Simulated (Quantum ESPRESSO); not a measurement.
InF3 under changes of volume

One of the cells (14.389 Å³/atom); the others are scaled copies at fixed shape and fractional positions:

```
CELL_PARAMETERS angstrom
2.60214 1.50235 4.90751
-2.60214 1.50235 4.90751
0.00000 -3.00469 4.90751
ATOMIC_POSITIONS crystal
In 0.50000 0.50000 0.50000
In 0.00000 0.00000 0.00000
F 0.60429 0.89571 0.25000
F 0.10429 0.75000 0.39571
F 0.75000 0.39571 0.10429
F 0.39571 0.10429 0.75000
F 0.25000 0.60429 0.89571
F 0.89571 0.25000 0.60429
```

The cell comes from a database or a generator and needn't be the stable form of this composition.

```yaml
Program: Quantum ESPRESSO 7.5
Functional: PBEsol
Potentials_or_basis: GBRV 1.5 PBEsol
Cutoff: 762 eV
Density_cutoff: 6095 eV
k_mesh: 6 × 6 × 6
Occupations: fermi-dirac, width 0.05 eV
Spin: no spin polarisation
```

| volume (Å³/atom) | energy over the lowest point (meV/atom) | pressure (GPa) | gap on the mesh (eV) |
| --- | --- | --- | --- |
| 13.525 | 16.06 | 6.9 | 4.53 |
| 13.813 | 6.03 | 4.1 | 4.41 |
| 14.101 | 0.85 | 1.5 | 4.27 |
| 14.389 | 0.00 | -0.8 | 4.13 |
| 14.677 | ? | ? | ? |
| 14.964 | 9.45 | -4.6 | 3.85 |
| 15.252 | 18.95 | -6.2 | 3.72 |

What does the run at 14.677 Å³/atom give?

Energy over the lowest point 3.01 meV/atom; pressure -2.8 GPa; gap on the mesh 3.99 eV.

Worked out: A Birch-Murnaghan fit of order 3 (a polynomial in V^(-2/3)) to the other rows has its minimum at 14.30 Å³/atom with B0 = V·E''(V) = 110 GPa and B' = 4.7 at fixed shape and positions, which overstates the stiffness. It gives 3.02 meV/atom at 14.677 Å³/atom, against the run's 3.01, and -dE/dV = -2.7 GPa, against -2.8. A parabola through the other rows of the gap, of slope -7.06 eV per unit of ln V there, gives 3.99 eV, against the run's 3.99.

Energies are extrapolated to zero smearing.

Caveats: spin-orbit coupling is left out, which moves the levels of the heavy elements.

A mesh can miss the band edges.

Run times: 7 timed runs behind this (PBEsol single point; inputs of 8 atoms) took 1.8 to 2 min of wall time each (median 2 min), on 2 MPI ranks of Intel Xeon Platinum 8375C (Ice Lake). Launch command: `OMP_NUM_THREADS=1 mpirun -n 2 pw.x -nk 2 -in pw.in > pw.out`. The hosts were shared with other jobs.
